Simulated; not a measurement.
# La3Al: what a change of scf.eigensolver.kind, basis.precision, scf.occupations.method, scf.occupations.width, kpoints.mp_grid.grid does

Computed with a plane-wave PAW code (scalar-relativistic, PAW set soft_2): PBE, no spin polarisation, 420 eV cutoff, k-mesh 3×3×3. These are the settings of the reference run.

Cell:

```
cell
1.0
     3.6109   -6.2542    5.4718
     3.6109    6.2542    5.4718
    -7.2218    0.0000    5.4718
Al La
6 18
Direct
  0.2500 0.5833 0.9167
  0.5833 0.9167 0.2500
  0.9167 0.2500 0.5833
  0.7500 0.4167 0.0833
  0.0833 0.7500 0.4167
  0.4167 0.0833 0.7500
  0.0687 0.4313 0.2500
  0.4020 0.7647 0.5833
  0.7353 0.0980 0.9167
  0.9167 0.7353 0.0980
  0.2500 0.0687 0.4313
  0.5833 0.4020 0.7647
  0.7647 0.5833 0.4020
  0.0980 0.9167 0.7353
  0.4313 0.2500 0.0687
  0.9313 0.5687 0.7500
  0.2647 0.9020 0.0833
  0.5980 0.2353 0.4167
  0.0833 0.2647 0.9020
  0.4167 0.5980 0.2353
  0.7500 0.9313 0.5687
  0.2353 0.4167 0.5980
  0.5687 0.7500 0.9313
  0.9020 0.0833 0.2647
```

The reference run of this cell is solved again as a single point with these keys changed:

| key | reference run | changed run |
| --- | --- | --- |
| scf.eigensolver.kind | not typed | davidson |
| basis.precision | not typed | f64 |
| scf.occupations.method | gaussian | methfessel_paxton |
| scf.occupations.width | 0.05 | 0.1 |
| kpoints.mp_grid.grid | [3, 3, 3] | [4, 4, 4] |

Task: How does the changed run end?

Result: 

```
                                    quantity  reference run  changed run
energy, changed less reference (meV an atom)              0          4.3
                              pressure (GPa)            0.0          0.1
                        largest force (eV/Å)           0.02         0.02
                        gap on the mesh (eV)           0.00         0.00
```

The energy moves by 4.3 meV an atom (0.10 eV for the cell). It took 9 iterations from the trained starting density.

Caveats: a single point, atoms not relaxed again.

Time and hardware: 3 timed runs behind this (inputs of 8 to 24 atoms) took 4.8 to 18 s of wall time each, on 8 threads of Intel Xeon 6975P-C (Granite Rapids). For example: PBE single point (24 atoms), 4.8 s; PBE cell relaxation (8 atoms), 11 s. Launch command: `dft run input.yaml --threads 8 --pin off --max-ram 14336MiB --backend cpu --events-out ev --progress --plain --runs-dir out`. This isn't a like-for-like benchmark. The hosts were shared with other jobs. The program was a development build.
